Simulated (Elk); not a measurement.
Semilocal against TB-mBJ bands of Ag$_{3}$SI (R3)

```
Ag S I
1.0
     3.44169    1.98706    2.81013
    -3.44169    1.98706    2.81013
     0.00000   -3.97412    2.81013
Ag S I
3 1 1
Direct
  0.53000 0.88950 0.01750
  0.01750 0.53000 0.88950
  0.88950 0.01750 0.53000
  0.03190 0.03190 0.03190
  0.50000 0.50000 0.50000
```

Level of theory, where no other is named: LDA, all-electron APW+lo in Elk 11.2.3 with local patches, scalar-relativistic. k mesh 4×4×4, Fermi-Dirac smearing of 0.027 eV, RKmax 7.5. Cell and positions are as listed in the database, not relaxed. The structure is one entry of a database and needn't be the stable phase.

Question: The LDA gap on a 6×6×6 mesh is 0.461 eV. What does the TB-mBJ potential give (6×6×6 mesh)?

Answer: 1.717 eV with c = 1.276; the least direct gap is 2.253 eV.

Question: How do the optical peaks compare (independent particles; heights depend on the line widths given, and the highest peak can be another feature in each run)?

Answer: LDA:

```json
{
 "Window top": "20 eV",
 "Line width": "0.1905 eV",
 "Further gaussian width": "0.3 eV",
 "Highest loss peak energy x": "17.97 eV",
 "Highest loss peak height x": "1.091",
 "Highest eps2 peak energy x": "3.265 eV",
 "Highest eps2 peak height x": "8.592",
 "Highest loss peak energy z": "17.87 eV",
 "Highest loss peak height z": "1.154",
 "Highest eps2 peak energy z": "3.153 eV",
 "Highest eps2 peak height z": "9.12"
}
```

TB-mBJ:

```
Window top                            : 20 eV
Line width                            : 0.1361 eV
Further gaussian width                : 0.3 eV
Highest loss peak energy x            : 18.28 eV
Highest loss peak height x            : 1.224
Highest eps2 peak energy x            : 5.985 eV
Highest eps2 peak height x            : 7.05
Highest loss peak energy z            : 18.23 eV
Highest loss peak height z            : 1.267
Highest eps2 peak energy z            : 6.621 eV
Highest eps2 peak height z            : 6.951
Refractive index at 1 eV, x-polarised : 2.474
```

Question: How do the band masses compare? Directions are Cartesian, branches that no parabola fits are left out, and branches are counted from each run's own edge, so equal numbers needn't be the same band.

Answer: LDA:

```json
{
 "Band gap": "0.4609 eV"
}
```

```csv
side,k a (r.l.u.),k b (r.l.u.),k c (r.l.u.),direction,number,level from edge (eV),band mass (mₑ)
conduction,0,0,0,x,1,0,0.141
conduction,0,0,0,z,1,0,0.172
conduction,0,0,0,x+y,1,0,0.141
conduction,0,0,0,x+y+z,1,0,0.15
```

TB-mBJ:

```
Band gap : 1.717 eV
```

```csv
side,k a (r.l.u.),k b (r.l.u.),k c (r.l.u.),direction,number,level from edge (eV),band mass (mₑ)
conduction,0,0,0,x,1,0,0.246
conduction,0,0,0,z,1,0,0.255
conduction,0,0,0,x+y,1,0,0.246
conduction,0,0,0,x+y+z,1,0,0.249
```

Known limits: no spin-orbit coupling on heavy atoms; TB-mBJ has no energy functional, levels alone carry meaning; semilocal gaps are low, and what follows the gap (onsets, screening, light masses) shifts with it; filled d bands lie too high at this level, so their transitions start too early; this read-out of Elk was held against a second program or published values on a few crystals only; spectra summed at the mesh points alone; narrow gap on a mesh point, low-energy response too large; TB-mBJ tends to narrow bands, so its masses often come out heavy.

Cost: 7 timed runs behind this (inputs of 5 atoms) took 6.5 s to 1.8 min of wall time each (median 78 s), on 2 threads of Arm Neoverse N1. Launch command: `OMP_NUM_THREADS=2 elk`. The hosts were shared, so the times are rough.
